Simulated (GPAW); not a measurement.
GaAs, 4 atoms in the cell. The structure is hexagonal, space group P6_3mc (No. 186). Conventional cell: a = 3.994 Å, b = 3.994 Å, c = 6.586 Å, α = 90.00°, β = 90.00°, γ = 120.00°. As (site symmetry 3m) is surrounded by 4 Ga at 2.45 to 2.46 Å. Around Ga (site symmetry 3m) lie 4 As at 2.45 to 2.46 Å. Measurements of this composition are mostly on another form, of space group No. 216.

```yaml
Program: GPAW 26.7.0
Task: dielectric tensor
Functional: GLLB-SC
Potentials_or_basis: the program's PAW data sets (release 1.2.1) made for this functional
Cutoff: 500 eV
Basis: pw
k_mesh: 6 × 6 × 4
Occupations: fermi-dirac, width 0.001 eV
Spin: no spin polarisation
Response_ecut: 80 eV
Maxiter: 150
Response_k_mesh: 14 × 14 × 7
Response_bands: 48
Kernels: "[\"RPA\"]"
Coarser_k_mesh: 14 × 14 × 7
```

Potentials or basis: the program's PAW data sets (release 1.2.1) made for this functional, pw.

Launch:

```console
$ OMP_NUM_THREADS=1 python run.py
```

Hardware: 1 thread of Arm Neoverse V1 (shared host).

How long does it take, and how much memory?

Run time: 8.3 min on 1 thread of Arm Neoverse V1, with other jobs on the host, peak memory 0.66 GiB. Counts: scf iterations 33.
